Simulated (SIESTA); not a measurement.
# TaNbCN: single point with PBEsol

Crystal: TaNbCN.

```xyz
4
Lattice="1.5825 0.9136 5.1918 -1.5825 0.9136 5.1918 0.0000 -1.8273 5.1918" Properties=species:S:1:pos:R:3 pbc="T T T"
Ta    0.0000    0.0000    3.9858
Nb    0.0000    0.0000   11.5639
N     0.0000    0.0000    7.8489
C     0.0000    0.0000   15.5398
```

The cell comes from a database or a generator and needn't be the stable form of this composition.

```yaml
Program: SIESTA 5.4.2
Task: single point
Functional: PBEsol
Potentials_or_basis: PseudoDojo 0.4 standard (PBEsol files)
Basis: DZP (energy shift 0.003 Ry; two zetas on semicore shells)
Grid_cutoff: 800 Ry
Energy_shift: 0.003 Ry
k_mesh: 10 × 10 × 10
Occupations: fermi-dirac, width 0.05 eV
Spin: no spin polarisation
```

The pressure is -6.7 GPa. The largest force is 0.215 eV/Å. The band gap on the k mesh is none (metal or under the smearing width).

Forces in eV/Å, atoms in the order of the input:
```
Ta   0.000  0.000 -0.058
Nb   0.000  0.000  0.085
N    0.000  0.000 -0.215
C    0.000  0.000  0.187
```

Stress tensor (GPa, compression positive):
```
-6.62  0.00  0.00
 0.00 -6.62  0.00
 0.00  0.00 -6.82
```

Levels at points of the mesh, in eV from the Fermi level:
| k point | band 13 | band 14 | band 15 | band 16 | band 17 | band 18 | band 19 | band 20 | band 21 | band 22 |
| --- | --- | --- | --- | --- | --- | --- | --- | --- | --- | --- |
| (0.00, 0.00, 0.00) | -6.04 | -2.10 | -1.87 | -1.87 | -1.62 | -1.62 | -1.35 | 0.28 | 0.28 | 2.16 |
| (0.50, 0.00, 0.00) | -5.62 | -4.97 | -4.86 | -4.57 | -2.12 | 0.22 | 2.16 | 2.76 | 2.94 | 3.14 |
| (0.00, 0.50, 0.00) | -5.62 | -4.97 | -4.86 | -4.57 | -2.12 | 0.22 | 2.16 | 2.76 | 2.94 | 3.14 |
| (0.50, 0.50, 0.00) | -5.99 | -4.85 | -4.60 | -2.81 | -2.70 | 1.88 | 1.97 | 2.08 | 2.88 | 3.26 |
| (0.00, 0.00, 0.50) | -5.62 | -4.97 | -4.86 | -4.57 | -2.12 | 0.22 | 2.16 | 2.76 | 2.94 | 3.14 |
| (0.50, 0.00, 0.50) | -5.99 | -4.85 | -4.60 | -2.81 | -2.70 | 1.88 | 1.97 | 2.08 | 2.88 | 3.26 |
| (0.00, 0.50, 0.50) | -5.99 | -4.85 | -4.60 | -2.81 | -2.70 | 1.88 | 1.97 | 2.08 | 2.88 | 3.26 |
| (0.50, 0.50, 0.50) | -5.05 | -5.05 | -4.40 | -4.40 | -0.69 | -0.69 | -0.18 | 0.74 | 0.74 | 0.84 |

Run time: 8.6 min on 1 thread of Intel(R) Xeon(R) Platinum 8488C (Sapphire Rapids), with other jobs on the host, peak memory 1.2 GiB.

Caveat: short orbitals over semicore shells can move pressures by several GPa; the basis of atomic orbitals isn't converged, which shifts pressures, moduli and gaps. Spin-orbit coupling is left out, which matters for the levels of Ta.
